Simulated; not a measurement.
The system is AgO.

```
Ag O
1.0
     5.85170    0.00000    0.00000
     0.00000    3.46740    0.00000
    -1.66388    0.00000    5.22528
Ag O
4 4
Cartesian
  2.9259 1.7337 0.0000
  2.0939 0.0000 2.6126
  -0.8319 1.7337 2.6126
  0.0000 0.0000 0.0000
  0.5298 0.5305 3.7554
  2.8260 2.2642 4.0825
  3.6580 2.9369 1.4699
  1.3618 1.2032 1.1428
```

```yaml
Program: an electronic-structure code
Task: relaxation of cell and atoms
Functional: PBEsol
Potentials_or_basis: built-in PAW
Cutoff: "420 eV (not typed: the program's choice for these potentials)"
k_mesh: 5 × 8 × 5
Occupations: fermi-dirac, width 0.05 eV
Spin: no spin polarisation
Hubbard_terms: Ag d U = 6 eV
```

At the start: volume 13.25 Å³/atom.

Problem. Where does the relaxation end?

Solution. It ends after 10 steps and the volume is 13.46 Å³/atom (+1.6 %); space group P2_1/c (No. 14, to 0.05 Å).

The path:
```
step  energy change (eV)  largest force (eV/Å)  volume (Å³)
   1              0.0000                0.3404       106.02
   2             -0.0267                0.1902       108.18
   3             -0.0427                0.0655       108.03
   4             -0.0509                0.0135       107.43
   5             -0.0523                0.0145       107.38
   6             -0.0524                0.0035       107.44
   7             -0.0590                0.0035       107.44
   8             -0.0589                0.0027       107.61
   9             -0.0587                0.0016       107.68
  10             -0.0598                0.0016       107.68
```

Final structure:
```
Ag O
1.0
     5.77042    0.00000    0.06447
     0.00000    3.55156    0.00000
    -1.58320    0.00000    5.23665
Ag O
4 4
Direct
  0.50000 0.50000 0.00000
  0.50000 0.00000 0.50000
  0.00000 0.50000 0.50000
  0.00000 0.00000 0.00000
  0.29303 0.14498 0.73373
  0.70697 0.64498 0.76627
  0.70697 0.85502 0.26627
  0.29303 0.35502 0.23373
```

Caveat: the plane-wave basis is chosen anew once the cell has moved, so the energies of steps on either side of that aren't comparable; the pressure holds a Pulay correction of +0.5 GPa for the finite cutoff; the PAW data sets come from PBE, with cores solved anew for the run's functional, which leaves a small shift of forces and pressure.

Time and hardware: the PBEsol+U cell relaxation behind this (8 atoms in its input) needed 80 s of wall time on 4 threads of Arm Neoverse V1, with a peak memory of 0.83 GiB. Launch command: `dft run input.yaml --threads 4 --pin off --max-ram 11264MiB --backend cpu --events-out ev --progress --plain --runs-dir out`. The host was shared with other jobs. The program was a development build.
